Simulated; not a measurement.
Runs of the program on TiSi2. Symmetry: Fddd, No. 70, orthorhombic system. Conventional cell: a = 4.779 Å, b = 8.235 Å, c = 8.526 Å, α = 90.00°, β = 90.00°, γ = 90.00°. Around Ti (site symmetry 222) lie 10 Si at 2.55 to 2.78 Å. Si (site symmetry 2) has 5 Si at 2.52 to 2.79 Å and 5 Ti at 2.55 to 2.78 Å as nearest neighbours. The cell is a database's computed one.

```csv
task,level,cell,cutoff (eV),basis error allowed,gap on the mesh (eV),pressure (GPa),largest force (eV/Å)
single point,PBEsol,"atoms moved at random, drawn with an rms of 0.05 Å",251,0.001 eV/atom,none,-1.4,1.07
band structure,r2SCAN,as given,218,0.002 eV/atom,-,(a),0.02
band structure,PBEsol,as given,218,0.002 eV/atom,-,-2.0,0.05
single point,PBEsol,as given,238,0.001 eV/atom,none,-2.0,0.05
```

Alike in all rows: potentials or basis all-electron LAPW, scalar-relativistic; no spin polarisation; k mesh 7 × 7 × 7; smearing fermi-dirac 0.05 eV.

Task: Fill in the values left out.

Result: (a) -0.2.

A gap of «none» marks a metal or a gap under the smearing width.

Timing: 4 timed runs behind this (inputs of 6 atoms) took 15 to 80 s of wall time each, on 4 threads of Arm Neoverse V1 or Arm Neoverse V2. The hosts were shared, and the program was a development build.
